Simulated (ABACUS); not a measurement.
Input of an ABACUS 3.10.1 run:

The input run_abacus.py:

```python
"""ABACUS run from a structure file: ASE reads it, the script writes STRU, KPT and INPUT."""
import re
import subprocess
import spglib
from ase import Atoms
from ase.io import read
from ase.units import Bohr

atoms = read("LiF.cif")
cell, frac, numbers = spglib.standardize_cell((atoms.cell[:], atoms.get_scaled_positions(), atoms.numbers), to_primitive=True, symprec=1e-4)
atoms = Atoms(numbers=numbers, cell=cell, scaled_positions=frac, pbc=True)  # the primitive cell
atoms = atoms[(-atoms.numbers).argsort(kind="stable")]  # ABACUS lists atoms element by element
pseudo = {'F': 'F_ONCV_PBE-1.2.upf', 'Li': 'Li_ONCV_PBE-1.2.upf'}
orbital = {}
magmoms = None
kmesh = [7, 7, 7]
params = {
    'suffix': 'LiF',
    'calculation': 'scf',
    'basis_type': 'pw',
    'pseudo_dir': './',
    'symmetry': 1,
    'dft_functional': 'MGGA_X_TASK+LDA_C_PW',
    'ecutwfc': 97,
    'pseudo_rcut': 10,
    'nspin': 1,
    'nbands': 15,
    'ks_solver': 'dav',
    'smearing_method': 'fd',
    'smearing_sigma': 0.00367493,
    'scf_thr': 1e-08,
    'scf_nmax': 100,
    'mixing_type': 'broyden',
    'mixing_beta': 0.7,
    'cal_force': 1,
    'cal_stress': 1,
    'mixing_tau': 1,
    'out_chg': 1,
    'out_pot': 2,
    'out_elf': 1,
}

symbols = atoms.get_chemical_symbols()
elements = list(dict.fromkeys(symbols))
lines = ["ATOMIC_SPECIES"] + [f"{e} {atoms.get_masses()[symbols.index(e)]:.4f} {pseudo[e]}" for e in elements]
if orbital:
    lines += ["", "NUMERICAL_ORBITAL"] + [orbital[e] for e in elements]
lines += ["", "LATTICE_CONSTANT", f"{1 / Bohr:.10f}", "", "LATTICE_VECTORS"]
lines += [" ".join(f"{x:.10f}" for x in v) for v in atoms.cell]
lines += ["", "ATOMIC_POSITIONS", "Direct"]
for e in elements:
    lines += ["", e, "0.0", str(symbols.count(e))]
    for i, p in enumerate(atoms.get_scaled_positions(wrap=False)):
        if symbols[i] == e:
            mag = "" if magmoms is None else " mag " + " ".join(str(x) for x in (magmoms[i] if isinstance(magmoms[i], list) else [magmoms[i]]))
            lines.append(" ".join(f"{x:.10f}" for x in p) + " 1 1 1" + mag)
open("STRU", "w").write("\n".join(lines) + "\n")
open("KPT", "w").write("K_POINTS\n0\nGamma\n%d %d %d 0 0 0\n" % tuple(kmesh))
open("INPUT", "w").write("INPUT_PARAMETERS\n" + "".join(f"{k:<20s}{v}\n" for k, v in params.items()))

done = subprocess.run(['mpirun', '-np', '4', 'abacus'])
if done.returncode:
    raise SystemExit(done.returncode)
log = open("OUT.LiF/running_scf.log").read()
print("final energy (eV):", re.findall(r"FINAL_ETOT_IS (\S+)", log))
```

LiF.cif

```cif
data_LiF
_cell_length_a 4.02800000
_cell_length_b 4.02800000
_cell_length_c 4.02800000
_cell_angle_alpha 90.00000000
_cell_angle_beta 90.00000000
_cell_angle_gamma 90.00000000
_space_group_name_H-M_alt 'Fm-3m'
_space_group_name_Hall '-F 4 2 3'
_space_group_IT_number 225
loop_
_space_group_symop_operation_xyz
'x,y,z'
'-x,-y,-z'
'-y,x,z'
'y,-x,-z'
'-x,-y,z'
'x,y,-z'
'y,-x,z'
'-y,x,-z'
'x,-y,-z'
'-x,y,z'
'-y,-x,-z'
'y,x,z'
'-x,y,-z'
'x,-y,z'
'y,x,-z'
'-y,-x,z'
'z,x,y'
'-z,-x,-y'
'z,-y,x'
'-z,y,-x'
'z,-x,-y'
'-z,x,y'
'z,y,-x'
'-z,-y,x'
'-z,x,-y'
'z,-x,y'
'-z,-y,-x'
'z,y,x'
'-z,-x,y'
'z,x,-y'
'-z,y,x'
'z,-y,-x'
'y,z,x'
'-y,-z,-x'
'x,z,-y'
'-x,-z,y'
'-y,z,-x'
'y,-z,x'
'-x,z,y'
'x,-z,-y'
'-y,-z,x'
'y,z,-x'
'-x,-z,-y'
'x,z,y'
'y,-z,-x'
'-y,z,x'
'x,-z,y'
'-x,z,-y'
'x,y+1/2,z+1/2'
'-x,-y+1/2,-z+1/2'
'-y,x+1/2,z+1/2'
'y,-x+1/2,-z+1/2'
'-x,-y+1/2,z+1/2'
'x,y+1/2,-z+1/2'
'y,-x+1/2,z+1/2'
'-y,x+1/2,-z+1/2'
'x,-y+1/2,-z+1/2'
'-x,y+1/2,z+1/2'
'-y,-x+1/2,-z+1/2'
'y,x+1/2,z+1/2'
'-x,y+1/2,-z+1/2'
[... 41 lines left out ...]
'y+1/2,-x,z+1/2'
'-y+1/2,x,-z+1/2'
'x+1/2,-y,-z+1/2'
'-x+1/2,y,z+1/2'
'-y+1/2,-x,-z+1/2'
'y+1/2,x,z+1/2'
'-x+1/2,y,-z+1/2'
'x+1/2,-y,z+1/2'
'y+1/2,x,-z+1/2'
'-y+1/2,-x,z+1/2'
'z+1/2,x,y+1/2'
'-z+1/2,-x,-y+1/2'
'z+1/2,-y,x+1/2'
'-z+1/2,y,-x+1/2'
'z+1/2,-x,-y+1/2'
'-z+1/2,x,y+1/2'
'z+1/2,y,-x+1/2'
'-z+1/2,-y,x+1/2'
'-z+1/2,x,-y+1/2'
'z+1/2,-x,y+1/2'
'-z+1/2,-y,-x+1/2'
'z+1/2,y,x+1/2'
'-z+1/2,-x,y+1/2'
'z+1/2,x,-y+1/2'
'-z+1/2,y,x+1/2'
'z+1/2,-y,-x+1/2'
'y+1/2,z,x+1/2'
'-y+1/2,-z,-x+1/2'
'x+1/2,z,-y+1/2'
'-x+1/2,-z,y+1/2'
'-y+1/2,z,-x+1/2'
'y+1/2,-z,x+1/2'
'-x+1/2,z,y+1/2'
'x+1/2,-z,-y+1/2'
'-y+1/2,-z,x+1/2'
'y+1/2,z,-x+1/2'
'-x+1/2,-z,-y+1/2'
'x+1/2,z,y+1/2'
'y+1/2,-z,-x+1/2'
'-y+1/2,z,x+1/2'
'x+1/2,-z,y+1/2'
'-x+1/2,z,-y+1/2'
'x+1/2,y+1/2,z'
'-x+1/2,-y+1/2,-z'
'-y+1/2,x+1/2,z'
'y+1/2,-x+1/2,-z'
'-x+1/2,-y+1/2,z'
'x+1/2,y+1/2,-z'
'y+1/2,-x+1/2,z'
'-y+1/2,x+1/2,-z'
'x+1/2,-y+1/2,-z'
'-x+1/2,y+1/2,z'
'-y+1/2,-x+1/2,-z'
'y+1/2,x+1/2,z'
'-x+1/2,y+1/2,-z'
'x+1/2,-y+1/2,z'
'y+1/2,x+1/2,-z'
'-y+1/2,-x+1/2,z'
'z+1/2,x+1/2,y'
'-z+1/2,-x+1/2,-y'
'z+1/2,-y+1/2,x'
'-z+1/2,y+1/2,-x'
'z+1/2,-x+1/2,-y'
'-z+1/2,x+1/2,y'
'z+1/2,y+1/2,-x'
'-z+1/2,-y+1/2,x'
'-z+1/2,x+1/2,-y'
'z+1/2,-x+1/2,y'
'-z+1/2,-y+1/2,-x'
'z+1/2,y+1/2,x'
'-z+1/2,-x+1/2,y'
'z+1/2,x+1/2,-y'
'-z+1/2,y+1/2,x'
'z+1/2,-y+1/2,-x'
'y+1/2,z+1/2,x'
'-y+1/2,-z+1/2,-x'
'x+1/2,z+1/2,-y'
'-x+1/2,-z+1/2,y'
'-y+1/2,z+1/2,-x'
'y+1/2,-z+1/2,x'
'-x+1/2,z+1/2,y'
'x+1/2,-z+1/2,-y'
'-y+1/2,-z+1/2,x'
'y+1/2,z+1/2,-x'
'-x+1/2,-z+1/2,-y'
'x+1/2,z+1/2,y'
'y+1/2,-z+1/2,-x'
'-y+1/2,z+1/2,x'
'x+1/2,-z+1/2,y'
'-x+1/2,z+1/2,-y'
loop_
_atom_site_label
_atom_site_type_symbol
_atom_site_symmetry_multiplicity
_atom_site_Wyckoff_symbol
_atom_site_fract_x
_atom_site_fract_y
_atom_site_fract_z
_atom_site_occupancy
F1 F 4 b 0.5000000000 0.0000000000 0.0000000000 1
Li1 Li 4 a 0.0000000000 0.0000000000 0.0000000000 1
```

Potentials or basis: SG15 ONCV 1.2 PBE, plane waves.

Launch:

```console
$ OMP_NUM_THREADS=1 python run_abacus.py > log
```

Q: What does it give for the band gap on the k mesh?

A: 15.07 eV, direct.

Q: What does it give for the pressure?

A: -88.8 GPa.

Caveat: the pressure on the cell as given is tens of GPa; the potentials were made for another functional, which shifts forces and pressure.

Cost: the TASK band structure behind this (2 atoms in its input) took 30 s on 4 MPI ranks of Intel Xeon Platinum 8488C (Sapphire Rapids). The host was shared, so the time is rough.
